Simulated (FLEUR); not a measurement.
# SnS under changes of volume

One of the cells (24.863 Å³/atom); the others are scaled copies at fixed shape and fractional positions:

```
CELL_PARAMETERS angstrom
2.07400 -5.74000 0.00000
2.07400 5.74000 0.00000
0.00000 0.00000 4.17700
ATOMIC_POSITIONS crystal
Sn 0.12000 0.88000 0.75000
Sn 0.88000 0.12000 0.25000
S 0.34900 0.65100 0.75000
S 0.65100 0.34900 0.25000
```

Measurements of this composition are mostly on another form, of space group No. 62.

| Quantity | Value |
| --- | --- |
| Program | FLEUR MaX-R8.1 (later development tree) |
| Functional | PBEsol |
| Potentials or basis | all-electron |
| Basis | FLAPW |
| Kmax | 4.83 1/bohr |
| k mesh | 7 × 7 × 7 |
| Occupations | fermi-dirac, width 0.05 eV |
| Spin | no spin polarisation |

```tsv
volume (Å³/atom)	energy over the lowest point (meV/atom)	gap on the mesh (eV)
23.371	0.00	0.56
23.869	?	?
24.366	13.60	0.72
24.863	25.39	0.79
25.360	40.05	0.85
25.858	57.24	0.90
26.355	76.70	0.94
```

**Question.** What does the run at 23.869 Å³/atom give?

**Answer.** Energy over the lowest point 5.00 meV/atom; gap on the mesh 0.65 eV.

Worked out: A Birch-Murnaghan fit of order 3 (a polynomial in V^(-2/3)) to the other rows has its minimum at 23.01 Å³/atom, just outside them, with B0 = V·E''(V) = 65 GPa and B' = 4.4 at fixed shape and positions, which overstates the stiffness. It gives 5.01 meV/atom at 23.869 Å³/atom, against the run's 5.00. A parabola through the other rows of the gap, of slope 3.91 eV per unit of ln V there, gives 0.65 eV, against the run's 0.65.

Energies are extrapolated to zero smearing.

Caveats: spin-orbit coupling is left out, which moves the levels of the heavy elements; an odd mesh through Γ misses points on the zone boundary, where band edges often lie; the cell was measured hot, at 905 K.

Cost: 7 timed runs behind this (PBEsol equation of state; inputs of 4 atoms) took 4.5 to 6.2 min of wall time each (median 5.2 min), on 4 MPI ranks of Arm Neoverse V1. Launch command: `inpgen -f crystal.txt -profile fastHighL; mpirun -n 4 fleur_MPI -pe_per_kpt 1`. The hosts were shared with other jobs.
